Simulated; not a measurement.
TiPbO3: relaxation

The command:

```bash
dft run input.yaml --threads 2 --pin off --max-ram 4096MiB --backend cpu --events-out ev --progress --plain --runs-dir out
```

input.yaml:

```yaml
crystal:
  lattice:
    - [3.92555666, 0.0, 0.0]
    - [0.0, 7.85111332, 0.0]
    - [0.0, 0.0, 4.20372191]
  atoms:
    - { symbol: Pb, position: [0.0, 0.0, 0.0] }
    - { symbol: Pb, position: [0.0, 0.5, 0.0] }
    - { symbol: Ti, position: [0.5, 0.25, 0.54] }
    - { symbol: Ti, position: [0.5, 0.75, 0.54] }
    - { symbol: O, position: [0.5, 0.25, 0.118] }
    - { symbol: O, position: [0.5, 0.75, 0.118] }
    - { symbol: O, position: [0.5, 0.0, 0.621] }
    - { symbol: O, position: [0.5, 0.5, 0.621] }
    - { symbol: O, position: [0.0, 0.25, 0.621] }
    - { symbol: O, position: [0.0, 0.75, 0.621] }
kpoints:
  mp_grid: { grid: [5, 3, 4], shift: [0, 0, 0] }
magnetization:
  spin_polarized: true
scf:
  occupations: { method: fermi_dirac }
  lower_state_search: "off"
hamiltonian:
  pseudopotentials: { kind: paw }
  xc: r2scan
basis:
  ecutwfc: 500
  fft_grid_basis: typed
relax:
  max_steps: 40
  cell: { p_target: 0.0 }
  f_tol: 0.03
output:
  forces: true
  stress: true
  eigenvalues: true
  bader: false
  populations: true
  elf: true
  write_potential: true
  volumetric_format: npy
  dos:
    e_range: [-12, 8]
    de: 0.05
    projected: { site_lists: { O: [O], Pb: [Pb], Ti: [Ti] } }
checkpoint:
  read: saved_state
```

Origin of the cell: a database entry, scaled a little.

The smearing width isn't typed, so it takes its default of 0.1 eV.

The saved state is a converged single point of the same cell.

Output (shortened):

```
band count auto-derived: 56 (N_el = 88.0; filled up to band 44; 54 by the electrons, moments and atoms)
Pseudopotentials: kind: paw
Pseudopotential: Pb, paw, valence charge 14, recommended cutoff 500 eV (meta_gga), Pb.paw
Pseudopotential: Ti, paw, valence charge 12, recommended cutoff 500 eV (meta_gga), Ti.paw
Pseudopotential: O, paw, valence charge 6, recommended cutoff 500 eV (meta_gga), O.paw
Functional definition: r2SCAN
  exchange = r2scan_x(k0 = k0, k1 = k1, a1 = a1)
  correlation = r2scan_c
Crystal: 10 atoms, lattice volume = 129.559 Å³
Basis set: ecut = 500 eV, 3305 PW (Γ), exchange–correlation on 120×240×128 points (64 copies of the dense FFT grid, shifted against one another)
Bands: 56, of which v1, the nominal top of the filled ones, is band 44 counted from 1 (43 counted from 0)
[… 13 lines left out …]
Initial density: read from a saved state, or passed on in memory by an earlier SCF of this step, an earlier step, the calling program or the single point that the run made first
Functional: x = r2scan, c = r2scan; τ floored in thin density (d = 2e-4 eV/Å³)
SCF iter   1: F=-32271.758582 eV  HF=-32271.724263 eV  Δρ=1.61e-3  dr2=1.34e-3  dr2_τ=1.91e-3  dr2_m=0.00e0  M=0.000 μB ∫|m|=0.000 μB
SCF iter   2: F=-32271.759910 eV  HF=-32271.754640 eV  Δρ=1.16e-3  dr2=6.25e-4  dr2_τ=3.28e-4  dr2_m=0.00e0  M=0.000 μB ∫|m|=0.000 μB
SCF iter   3: F=-32271.760060 eV  HF=-32271.760070 eV  Δρ=3.07e-4  dr2=2.56e-4  dr2_τ=2.26e-5  dr2_m=0.00e0  M=0.000 μB ∫|m|=0.000 μB
SCF iter   4: F=-32271.760221 eV  HF=-32271.760200 eV  Δρ=8.58e-5  dr2=1.29e-5  dr2_τ=2.40e-6  dr2_m=0.00e0  M=0.000 μB ∫|m|=0.000 μB
SCF iter   5: F=-32271.760222 eV  HF=-32271.760221 eV  Δρ=2.56e-5  dr2=2.37e-6  dr2_τ=6.69e-8  dr2_m=0.00e0  M=0.000 μB ∫|m|=0.000 μB
SCF iter   6: F=-32271.760221 eV  HF=-32271.760222 eV  Δρ=1.73e-5  dr2=1.62e-6  dr2_τ=3.62e-8  dr2_m=0.00e0  M=0.000 μB ∫|m|=0.000 μB
SCF iter   7: F=-32271.760222 eV  HF=-32271.760222 eV  Δρ=3.63e-6  dr2=7.83e-8  dr2_τ=5.90e-10  dr2_m=0.00e0  M=0.000 μB ∫|m|=0.000 μB
relax step   1: F+E_penalty+E_count = -32271.760222 eV  Δ(F+E_penalty+E_count) = +0.000e0 eV  max|allowed force component| = 2.740e-1 eV/Å  Δτ_max = 0.0000 Å  P = -3.016 GPa  Ω = 129.559 Å³ […]
relax step   2: F+E_penalty+E_count = -32271.785501 eV  Δ(F+E_penalty+E_count) = -2.528e-2 eV  max|allowed force component| = 2.299e-1 eV/Å  Δτ_max = 0.0215 Å  P = +0.283 GPa  Ω = 127.416 Å³ […]
relax step   3: F+E_penalty+E_count = -32271.791393 eV  Δ(F+E_penalty+E_count) = -5.892e-3 eV  max|allowed force component| = 1.410e-1 eV/Å  Δτ_max = 0.0068 Å  P = +0.140 GPa  Ω = 127.642 Å³ […]
relax step   4: F+E_penalty+E_count = -32271.801598 eV  Δ(F+E_penalty+E_count) = -1.020e-2 eV  max|allowed force component| = 1.289e-1 eV/Å  Δτ_max = 0.0251 Å  P = +0.041 GPa  Ω = 128.870 Å³ […]
relax step   5: F+E_penalty+E_count = -32271.811293 eV  Δ(F+E_penalty+E_count) = -9.695e-3 eV  max|allowed force component| = 1.487e-1 eV/Å  Δτ_max = 0.0245 Å  P = +0.230 GPa  Ω = 130.068 Å³ […]
relax step   6: F+E_penalty+E_count = -32271.817821 eV  Δ(F+E_penalty+E_count) = -6.528e-3 eV  max|allowed force component| = 1.332e-1 eV/Å  Δτ_max = 0.0559 Å  P = +0.439 GPa  Ω = 132.678 Å³ […]
relax step   7: F+E_penalty+E_count = -32271.819401 eV  Δ(F+E_penalty+E_count) = -1.580e-3 eV  max|allowed force component| = 3.120e-2 eV/Å  Δτ_max = 0.0082 Å  P = -0.048 GPa  Ω = 132.539 Å³ […]
relax step   8: F+E_penalty+E_count = -32271.819503 eV  Δ(F+E_penalty+E_count) = -1.024e-4 eV  max|allowed force component| = 3.025e-2 eV/Å  Δτ_max = 0.0035 Å  P = +0.045 GPa  Ω = 132.308 Å³ […]
relax step   9: F+E_penalty+E_count = -32271.819514 eV  Δ(F+E_penalty+E_count) = -1.136e-4 eV  max|allowed force component| = 4.285e-4 eV/Å  Δτ_max = 0.0019 Å  P = -0.003 GPa  Ω = 132.431 Å³ […]
relax step  10: F+E_penalty+E_count = -32271.821617 eV  Δ(F+E_penalty+E_count) = -2.103e-3 eV  max|allowed force component| = 1.194e-3 eV/Å  Δτ_max = 0.0000 Å  P = +0.005 GPa  Ω = 132.431 Å³  stress off target by 2.01e-2 GPa […]
SCF 10 converged in 7 iterations: F = -32271.821617 eV  dr2 = 5.22e-11
basis re-selected at this cell: Δ(F+E_penalty+E_count) = -2.103e-3 eV, ΔP = +0.009 GPa vs the last step (what re-selecting the basis moved, of the pressure what is left beyond the Pulay corre […]
SCF converged after 7 iterations
Magnetization: 0.0000 μB (44.0000 up, 44.0000 down)
Absolute magnetization: 0.0000 μB (∫|ρ↑−ρ↓|)
Spin contamination: 0.0000 ħ² per cell (⟨S²⟩ above its minimum at these occupations)
Per-site moments (μB) at R_I (Å): [(0.0, 1.021758), (0.0, 1.021758), (0.0, 0.718255), (0.0, 0.718255), (0.0, 0.718255), (0.0, 0.718255), (0.0, 0.814995), (0.0, 0.814995), (0.0, 0.814989), (0.0, 0.814989)]
Free energy (F): -32271.821617 eV
Harris-Foulkes:  -32271.821617 eV  (|F-HF|=3.64e-11)
Internal energy: -32271.821613 eV  (E = F + TS)
E sigma→0 (E₀):  -32271.821615 eV
Entropy (-TS):   -0.000004 eV (-0.000 meV/atom)
Fermi energy:    10.517794 eV
--- Per-component energies (eV) ---
  E_band       = -486.131803
  E_kinetic    = 2177.843701
  E_local      = -5704.922260  (includes V_loc(G=0)·N_el)
  E_nonlocal   = 991.692074
  E_hartree    = 2207.873667
  E_xc         = -1049.269536
  E_vxc        = -1198.109584  (∫ρ·V_xc dr)
  E_paw        = -23929.034020  (= ΣΔE_a)
  E_vpaw       = -1248.729913  (= ΣTr[D̂ρ^β])
  E_aug_tail   = 0.006376  (compensation charges beyond the density's cutoff)
  E_vtau       = 80.340525  (kinetic-family band-sum trace: ∫τ·v_τ [+ j·A + Jᵃ·Aᵃ] dr)
  E_ewald      = -6967.244060
  E_core_change = 1.232445  (= ΣΔE_core)
  E_smearing   = -0.000004  (= −TS)
  Σ components = -32271.821617   (vs F -32271.821617, Δ=0.00e0)
--- Forces (eV/Å), atoms counted from 1 ---
  atom   1  Pb     0.000000    -0.000000    -0.000197
  atom   2  Pb     0.000000    -0.000000    -0.000197
  atom   3  Ti     0.000000    -0.000000    -0.000616
  atom   4  Ti     0.000000    -0.000000    -0.000616
  atom   5  O      0.000000    -0.000000     0.001154
  atom   6  O      0.000000    -0.000000     0.001154
  atom   7  O     -0.000000     0.000000    -0.000254
  atom   8  O     -0.000000     0.000000    -0.000254
  atom   9  O     -0.000000     0.000000    -0.000283
  atom  10  O     -0.000000     0.000000    -0.000283
  max |Σ_I F_I| component: 3.93e-4 eV/Å
--- Stress (GPa, compression-positive) ---
       -0.001946       0.000000      -0.000000
        0.000000      -0.002601      -0.000000
       -0.000000      -0.000000       0.020082
  P = ⅓ Tr σ = 0.0052 GPa (0.052 kbar)
--- Relaxed structure (9 steps of the walk, 8 accepted, 1 SCFs on fresh bases) ---
  F+E_penalty+E_count = -32271.821617 eV   max|allowed force component| = 1.194e-3 eV/Å   (the final SCF, on the basis selected at the relaxed cell)
  cell:  # Å, volume = 132.4312 Å³
    - [3.842176, 0.0, 0.0]
    - [0.0, 7.684388, 0.0]
    - [0.0, 0.0, 4.485428]
  atoms:
    - { symbol: Pb, position: [0.0, 0.0, -0.022328] }
    - { symbol: Pb, position: [0.0, 0.5, -0.022328] }
    - { symbol: Ti, position: [0.5, 0.25, 0.526191] }
    - { symbol: Ti, position: [0.5, 0.75, 0.526191] }
    - { symbol: O, position: [0.5, 0.25, 0.137995] }
    - { symbol: O, position: [0.5, 0.75, 0.137995] }
    - { symbol: O, position: [0.5, 0.0, 0.629074] }
    - { symbol: O, position: [0.5, 0.5, 0.629074] }
    - { symbol: O, position: [0.0, 0.25, 0.629068] }
    - { symbol: O, position: [0.0, 0.75, 0.629068] }
--- Löwdin populations: 10 sites ---
  site symbol       q [e]    m [muB]
     0     Pb     13.0002     0.0000
     1     Pb     13.0002     0.0000
     2     Ti     10.6197     0.0000
     3     Ti     10.6197     0.0000
     4      O      6.6717     0.0000
     5      O      6.6717     0.0000
     6      O      6.7706     0.0000
     7      O      6.7706     0.0000
     8      O      6.7707     0.0000
     9      O      6.7707     0.0000
  spilling = 0.003796 (of n_electrons = 88.000000)
```

The starting structure.

Space group P4mm (No. 99); the run's cell has a = 3.926 Å, b = 7.851 Å, c = 4.204 Å, α = 90.00°, β = 90.00°, γ = 90.00°. Shortest distances: O–Ti 1.77 Å, O–Pb 2.53 Å, O–O 2.78 Å, Pb–Ti 3.38 Å.

The relaxed structure.

Space group P4mm (No. 99); the run's cell has a = 3.842 Å, b = 7.684 Å, c = 4.485 Å, α = 90.00°, β = 90.00°, γ = 90.00°. Shortest distances: O–Ti 1.74 Å, O–Pb 2.48 Å, O–O 2.72 Å, Pb–Ti 3.39 Å.

```yaml
Free_energy_lowered_by: 6.1 meV/atom
Volume_change: 2.22 %
Final_pressure: 0.01 GPa
Relaxation_steps_listed: 10
```

Caveats: no spin-orbit coupling, though heavy elements are present; spin is on but no moment was typed; the relaxation held the start's symmetry, so the end may be a saddle point.

It ran for 110 s on 2 threads of Intel(R) Xeon(R) 6975P-C (Granite Rapids), on a shared host, peak memory 0.83 GiB, from a saved density.
